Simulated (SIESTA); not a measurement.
## CuO under changes of volume

One of the cells (11.442 Å³/atom); the others are scaled copies at fixed shape and fractional positions:

```
Cu O
1.0
     4.18849    0.00000    0.00000
     0.00000    4.18849    0.00000
     0.00000    0.00000    3.91339
Cu O
3 3
Direct
  0.50000 0.00000 0.50000
  0.00000 0.50000 0.50000
  0.00000 0.00000 0.00000
  0.00000 0.00000 0.50000
  0.50000 0.00000 0.00000
  0.00000 0.50000 0.00000
```

Measurements of this composition are mostly on another form, of space group No. 15.

```yaml
Program: SIESTA 5.4.2
Functional: PBEsol
Potentials_or_basis: PseudoDojo 0.4 standard (PBEsol files)
Basis: DZP (energy shift 0.003 Ry; two zetas on semicore shells)
Grid_cutoff: 800 Ry
Energy_shift: 0.003 Ry
k_mesh: 7 × 7 × 7
Occupations: fermi-dirac, width 0.05 eV
Spin: no spin polarisation
```

| volume (Å³/atom) | energy over the lowest point (meV/atom) | pressure (GPa) |
| --- | --- | --- |
| 10.545 | 7.59 | 6.5 |
| 10.769 | 1.28 | 2.7 |
| 10.994 | 0.00 | -0.7 |
| 11.442 | 10.24 | -6.3 |
| 11.667 | ? | ? |
| 11.891 | 34.83 | -10.9 |

Q: What does the run at 11.667 Å³/atom give?

A: Energy over the lowest point 20.92 meV/atom; pressure -8.8 GPa.

Worked out: A Birch-Murnaghan fit of order 3 (a polynomial in V^(-2/3)) to the other rows has its minimum at 10.94 Å³/atom with B0 = V·E''(V) = 159 GPa and B' = 4.5 at fixed shape and positions, which overstates the stiffness. It gives 20.97 meV/atom at 11.667 Å³/atom, against the run's 20.92, and -dE/dV = -8.8 GPa, against -8.8.

Energies are extrapolated to zero smearing.

Caveats: short orbitals over semicore shells can move pressures by several GPa; the basis of atomic orbitals isn't converged, which shifts pressures, moduli and gaps; an odd number of electrons without spin polarisation forces a metal; a magnetic or distorted state may lie lower; the run has no spin polarisation.

Time and hardware: 6 timed runs behind this (PBEsol single point; inputs of 6 atoms) took 88 s to 1.8 min of wall time each (median 1.7 min), on one thread of AMD EPYC 7R43 (Zen 3). Launch command of the longest: `siesta CuO.fdf > CuO.out 2>&1`. The hosts were shared with other jobs, which can slow a run.
